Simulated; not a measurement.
**A run on NbPO5**

```yaml
crystal:
  lattice:
    - [6.4038, 0.0, 0.0]
    - [0.0, 6.4038, 0.0]
    - [0.0, 0.0, 4.1249]
  atoms:
    - { symbol: Nb, position: [0.5, 0.0, 0.7819] }
    - { symbol: Nb, position: [0.0, 0.5, 0.2181] }
    - { symbol: P, position: [0.5, 0.5, 0.5] }
    - { symbol: P, position: [0.0, 0.0, 0.5] }
    - { symbol: O, position: [0.5, 0.0, 0.2036] }
    - { symbol: O, position: [0.0, 0.5, 0.7964] }
    - { symbol: O, position: [0.0, 0.1946, 0.2877] }
    - { symbol: O, position: [0.3054, 0.5, 0.2877] }
    - { symbol: O, position: [0.0, 0.8054, 0.2877] }
    - { symbol: O, position: [0.6946, 0.5, 0.2877] }
    - { symbol: O, position: [0.5, 0.3054, 0.7123] }
    - { symbol: O, position: [0.8054, 0.0, 0.7123] }
    - { symbol: O, position: [0.5, 0.6946, 0.7123] }
    - { symbol: O, position: [0.1946, 0.0, 0.7123] }
kpoints:
  mp_grid: { grid: [3, 3, 5] }
scf:
  occupations: { method: fermi_dirac, width: 0.02 }
  max_iter: 50
hamiltonian:
  xc: pbe
  pseudopotentials: { kind: paw }
output:
  forces: true
  stress: true
  populations: true
  efg:
    quadrupole_moments_barn: { Nb: -0.32, O: -0.02558 }
    contact_densities: true
basis:
  ecutwfc: "20 eV"
```

```sh
dft run input.yaml --threads 1 --pin off --max-ram 2560MiB --backend cpu --events-out ev --progress --plain --runs-dir out
```

Task: Does this calculation finish, and if not, why?

Result: The input was rejected before any iteration. The input holds a cutoff far too low. The program says:

```
Error: inconsistent input (basis.ecutwfc, kpoints): the smallest per-k basis holds n_pw = 33 plane waves (k-point 8, counted from 0 among those solved) but the deck needs at least 49 band(s) per channel, and no run solves more bands than the smallest per-k basis has plane waves; raise basis.ecutwfc until the smallest per-k basis, which caps the automatic band count, holds at least 49 plane waves
```

Against a sound input the change was `basis.ecutwfc`: not typed → 20 eV; `scf.max_iter`: not typed → 50.

With the sound settings the run converges and gives V_zz (10²¹ V/m²) Nb 1.97 (η 0.00), P 1.26 (η 0.00), O5 -0.67 (η 0.00), O7 9.62 (η 0.01); a site carries the number of its first atom in the input. The calculated pressure of 9 GPa (PBE) comes partly from the unrelaxed atoms: it is 4.9 GPa once they are relaxed in the same cell. The largest force is 0.9 eV/Å, so the atoms aren't at the calculated equilibrium and relaxing them would move these values. Without spin–orbit coupling (the program notes it for Nb) the gradients can shift by some per cent, and by up to a factor of two, as the program warns.
